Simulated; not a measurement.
CS2, space group Cmce, a charge-density difference against the sublattices

With the program's Python interface.

Run as a notebook:

In [1]:
```python
import dft as az
import numpy as np
```

In [2]:
```python
vectors0 = np.array([
    [3.645788, -2.994314, 0.0],
    [3.645788, 2.994314, 0.0],
    [0.0, 0.0, 9.851257],
])
sites = [
    ("C", (0.0, 0.0, 0.0)),
    ("C", (0.5, 0.5, 0.5)),
    ("S", (0.818479, 0.181521, 0.113133)),
    ("S", (0.681521, 0.318479, 0.613133)),
    ("S", (0.318479, 0.681521, 0.386867)),
    ("S", (0.181521, 0.818479, 0.886867)),
]
```

In [3]:
```python
def build(cell):
    crystal = az.Crystal(lattice=az.Lattice.of(cell))
    for symbol, position in sites:
        crystal = crystal.atom(symbol, position)
    return crystal

# one cutoff and one grid for all runs, so that the fields can be subtracted
def solve(crystal):
    return (
        crystal.calculation()
        .functional(az.Functional.PBESOL)
        .occupations(az.OccupationsMethod.GAUSSIAN, width=300 * az.meV)
        .scf(extra_bands=6, self_checks="low")
        .basis(460, grid_basis="typed")  # cutoff of the orbital basis
        .kpoints(4, 4, 2)
        .density()  # keep the density on its grid
        .run(threads=1)
    )
```

In [4]:
```python
whole = solve(build(vectors0))
difference = whole.density().channels[0].density_e_per_ang3.copy()
binding = whole.report["free_energy_ev"]
for element in ["C", "S"]:
    part = az.Crystal(lattice=az.Lattice.of(vectors0))
    for symbol, position in sites:
        if symbol == element:
            part = part.atom(symbol, position)
    alone = solve(part)
    difference -= alone.density().channels[0].density_e_per_ang3
    binding -= alone.report["free_energy_ev"]
    print(f"{element} sublattice: {alone.report['n_electrons']:g} electrons, {alone.report['n_iterations']} iterations")
```
```text
C sublattice: 8 electrons, 7 iterations
S sublattice: 24 electrons, 7 iterations
```

In [5]:
```python
voxel = abs(np.linalg.det(vectors0)) / difference.size
print(f"energy of the crystal less its unpolarised sublattices: {binding / len(sites):.4f} eV/atom")
print(f"net charge of the difference {difference.sum() * voxel:.5f} e, charge rearranged {0.5 * np.abs(difference).sum() * voxel:.3f} e")
print(f"extremes {difference.min():.4f} and {difference.max():.4f} e/A^3")
for (symbol, position) in sites:
    index = tuple(int(round(p * n)) % n for p, n in zip(position, difference.shape))
    print(f"  change of the pseudo-density at the grid point nearest {symbol}: {difference[index]:+.4f} e/A^3")
```
```text
energy of the crystal less its unpolarised sublattices: -4.6004 eV/atom
net charge of the difference -0.00000 e, charge rearranged 1.237 e
extremes -0.1720 and 0.5640 e/A^3
  change of the pseudo-density at the grid point nearest C: +0.1885 e/A^3
  change of the pseudo-density at the grid point nearest C: +0.1885 e/A^3
  change of the pseudo-density at the grid point nearest S: -0.0252 e/A^3
  change of the pseudo-density at the grid point nearest S: -0.0252 e/A^3
  change of the pseudo-density at the grid point nearest S: -0.0252 e/A^3
  change of the pseudo-density at the grid point nearest S: -0.0252 e/A^3
```

Notes:
- These settings explore the input space; cutoff and mesh may be short of convergence.
- The fields are valence quantities on the plane-wave grid; their values near the nuclei depend on the potentials.
- The structure comes from a database of computed cells and needn't be a stable or known phase.
- Charge moved counts every rearrangement, bonding and polarisation too, and is no transfer between atoms; the bare sublattices are artificial references. Values near the nuclei depend on the potentials.
- The whole script took 7 s on 1 thread of Arm Neoverse V1 (shared host), peak memory 0.46 GiB.
